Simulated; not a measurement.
# What a change of settings does to a run on LuN

The cell is COD entry 9008670, as deposited and not checked against the literature; nothing was relaxed.

First run: DFT, PBE, all-electron LAPW, scalar-relativistic.

Command: `dft run input.yaml --threads 1 --pin off --max-ram 2048MiB --backend cpu --events-out ev --progress --plain --runs-dir out` The run took about 7 s on 1 thread of a shared machine.

```yaml
crystal:
  lattice:
    - [0.0, 2.383, 2.383]
    - [2.383, 0.0, 2.383]
    - [2.383, 2.383, 0.0]
  atoms:
    - { symbol: Lu, position: [0.0, 0.0, 0.0] }
    - { symbol: "N", position: [0.5, 0.5, 0.5] }
kpoints:
  mp_grid: { grid: [9, 9, 9] }
scf:
  occupations: { method: fermi_dirac, width: 0.03 }
hamiltonian:
  xc: pbe
  pseudopotentials: { kind: all_electron, lapw: { basis_error: 0.01 } }
output:
  forces: true
  stress: true
  eigenvalues: true
```

Result: converged; pressure -0.40 GPa; no gap on the k mesh; 8 SCF iterations.

Spin–orbit coupling is left out, though it moves levels of the heavy atoms by tenths of an eV or more.

The input is then changed:

```diff
@@ -11,4 +11,5 @@
 scf:
   occupations: { method: fermi_dirac, width: 0.03 }
+  convergence: { dr2_threshold: 1.0e-05 }
 hamiltonian:
   xc: pbe
```

Question: Predict the outcome of the changed run.

Answer: It converged; energy at zero smearing 0.0 meV/atom from the first run; pressure -0.38 GPa; no gap on the k mesh; 7 SCF iterations.
